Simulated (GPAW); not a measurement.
A run of GPAW 26.7.0:

The input run.py:

```python
from ase.dft.bandgap import bandgap
from ase.io import read, write
from ase.units import Bohr, GPa
from gpaw import GPAW, PW
from gpaw.elf import elf_from_dft_calculation

atoms = read('ZrS.xyz')

calc = GPAW(mode=PW(510),
            xc='PBE',
            kpts={'size': (5, 5, 5), 'gamma': True},
            occupations={'name': 'fermi-dirac', 'width': 0.01},
            nbands=19,
            convergence={'density': 1e-05, 'energy': 1e-05},
            random=True,
            maxiter=150,
            txt='gpaw.txt')
atoms.calc = calc
energy = atoms.get_potential_energy()
forces = atoms.get_forces()
stress = atoms.get_stress()
calc.write('gs.gpw')
write('result.traj', atoms)
print(f'Energy: {energy:.6f} eV')
print('Forces (eV/A):')
print(forces.round(4))
print('Stress (GPa):', (stress / GPa).round(3))
print('Fermi level:', round(calc.get_fermi_level(), 4), 'eV')
print(f'Gap: {bandgap(calc)[0]:.4f} eV, direct: {bandgap(calc, direct=True)[0]:.4f} eV')

# fields on the real-space grid
write('density.cube', atoms, data=calc.get_pseudo_density() * Bohr**3)
write('potential.cube', atoms, data=calc.get_electrostatic_potential())
write('elf.cube', atoms, data=elf_from_dft_calculation(calc).data)
```

The input ZrS.xyz:

```xyz
2
Lattice="0.0000000000 2.6250000000 2.6250000000 2.6250000000 0.0000000000 2.6250000000 2.6250000000 2.6250000000 0.0000000000" Properties=species:S:1:pos:R:3 pbc="T T T"
Zr     0.0000000000      0.0000000000      0.0000000000
S      2.6250000000      2.6250000000      2.6250000000
```

Potentials or basis: GPAW PAW data sets (gpaw-data 1.2.1), pw.

Command:

```console
$ OMP_NUM_THREADS=1 python run.py
```

Hardware: 1 thread of AMD EPYC 7B13 (Zen 3), with other jobs on the host.

**Question.** Estimate the wall time of this run.

**Answer.** Wall time 6.6 s on 1 thread of AMD EPYC 7B13 (Zen 3), with other jobs on the host, peak memory 0.14 GiB. Counts: scf iterations 16, plane waves 962, bands 19, k points 10.
